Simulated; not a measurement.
**What a change of settings does: YB$_{2}$**

First run: DFT, PBEsol, all-electron PAW with datasets made for the crystal, scalar-relativistic.

Command: `dft run input.yaml --threads 1 --pin off --max-ram 3072MiB --backend cpu --events-out ev --progress --plain --runs-dir out` It took 5.2 s on 1 thread of Arm Neoverse V2, with other jobs on the host, peak memory 0.4 GiB.

```yaml
crystal:
  lattice:
    - [3.3008375706, 0.0, 0.0]
    - [-1.6504187853, 2.8586091899, 0.0]
    - [0.0, 0.0, 3.86249662]
  atoms:
    - { symbol: "Y", position: [0.0, 0.0, 0.0] }
    - { symbol: B, position: [0.3333333333, 0.6666666667, 0.5] }
    - { symbol: B, position: [0.6666666667, 0.3333333333, 0.5] }
kpoints:
  mp_grid: { grid: [10, 10, 8] }
scf:
  occupations: { method: fermi_dirac, width: 0.05 }
hamiltonian:
  xc: pbesol
  pseudopotentials: { kind: all_electron, datasets: crystal }
output:
  forces: true
  stress: true
  eigenvalues: true
  efg: { contact_densities: true }
```

The cell is Materials Project entry mp-1542, used as a structure alone.

This run: the undistorted cell.

It converges in 9 SCF iterations at a pressure of -4.44 GPa.

The input is then changed:

```diff
 kpoints:
-  mp_grid: { grid: [10, 10, 8] }
+  mp_grid: { grid: [5, 5, 4] }
 scf:
```

Task: Predict the outcome of the changed run.

Result: It converges in 8 SCF iterations at a pressure of -4.67 GPa, free energy -11.4 meV/atom against the first run's. Some of the changed settings are coarser than converged work would use. Results part of its log:
```
SCF 1 converged in 8 iterations: F = -93413.551579 eV  dr2 = 5.90e-9
  Residual-converged pass: ⟨swp⟩=3.9  Hψ=428  notcnv=0  max |occ|·‖R‖ = 6.5e-6 eV (tolerance 6.5e-6 eV)  dr2=5.16e-9  dr2_onsite=3.84e-9  max |Δocc| = 1.1e-9
  greatest PAW one-centre occupation: 0.992 electrons in one spin orbital (limit 2), on the Y atom at site 0 (counted from 0), in its partial waves of l = 0
SCF converged after 8 iterations
Free energy (F): -93413.551579 eV
Harris-Foulkes:  -93413.551579 eV  (|F-HF|=1.14e-9)
Internal energy: -93413.546831 eV  (E = F + TS)
E sigma→0 (E₀):  -93413.549205 eV
Entropy (-TS):   -0.004748 eV (-1.583 meV/atom)
Past the cutoff: the bands carry plane waves up to 1.75 times it, of which those up to 1.5 times it add -0.000369 eV an atom, each by itself; the spheres take 0.000184 eV an atom off the energy for waves past 1.75 times it
By the cutoff:   a pressure is off by up to 0.007 GPa (1.2 times the spheres' own share and the shells' term, over an atom's volume, and 0.004 GPa: a bound that held against runs at twice the plane waves)
Past the cutoffs: a stress includes 0.0011 GPa for waves and charges beyond them, in addition to the slope of what the spheres take
In the spheres:  the bands' charges fall short by 8.0e-7 e at most (sound up to 1e-3)
Fermi energy:    13.283555 eV
--- Per-component energies (eV) ---
  E_band       = -17.330098
  E_kinetic    = 281.067872
  E_local      = -307.811348  (includes V_loc(G=0)·N_el)
  E_nonlocal   = 18.807970
  E_hartree    = 167.686735
  E_xc         = -150.603348
  E_vxc        = -196.433694  (∫ρ·V_xc dr)
  E_paw        = -93779.397620  (= ΣΔE_a)
[... lines left out ...]
  The terms above E_closure are by the made datasets' own strengths, without shells solved beside the bands.
--- Forces (eV/Å), atoms counted from 1 ---
  atom   1  Y     -0.00000000    -0.00000000     0.00000000
  atom   2  B      0.00000000    -0.00000000    -0.00000000
  atom   3  B      0.00000000     0.00000000     0.00000000
  max |Σ_I F_I| component: 3.70e-17 eV/Å
--- Stress (GPa, compression-positive) ---
       -4.862911      -0.000000      -0.000000
       -0.000000      -4.862911       0.000000
       -0.000000       0.000000      -4.277786
  P = ⅓ Tr σ = -4.6679 GPa (-46.679 kbar)
--- PAW observables at the nuclei: V_zz in 10²¹ V/m², potentials from the cell's mean, atoms counted from 1 ---
  atom   1  Y  V_zz =    +0.341193   η = 0.0000   by run symmetry: allowed
            electrostatic potential = -5717.020509 V   contact ρ = 443213.364288 e/Å³
  atom   2  B  V_zz =    +0.457131   η = 0.0000   by run symmetry: allowed
            electrostatic potential = -328.692287 V   contact ρ = 481.641579 e/Å³
  atom   3  B  V_zz =    +0.457131   η = 0.0000   by run symmetry: allowed
            electrostatic potential = -328.692287 V   contact ρ = 481.641579 e/Å³
--- Band table (eV; the first three rows and the last of 15) ---
  k-point 0: bands = ["-27.6913", "-7.8648", "-7.3349", "-7.3349", "2.6311", "12.0450", "12.5923", "12.5923", "12.6147", "18.5453", "18.6429"]
  k-point 1: bands = ["-27.6848", "-8.0361", "-7.3256", "-7.3256", "3.3530", "9.7559", "12.9989", "12.9989", "14.8314", "16.8145", "16.8145"]
  k-point 2: bands = ["-27.6784", "-8.1980", "-7.3163", "-7.3163", "4.3150", "8.2506", "13.6243", "13.6243", "15.9764", "15.9764", "16.2169"]
  k-point 14: bands = ["-27.5368", "-8.2302", "-7.8653", "-7.7845", "5.6924", "7.2811", "10.1780", "11.9086", "12.6336", "18.9264", "19.8254"]
```
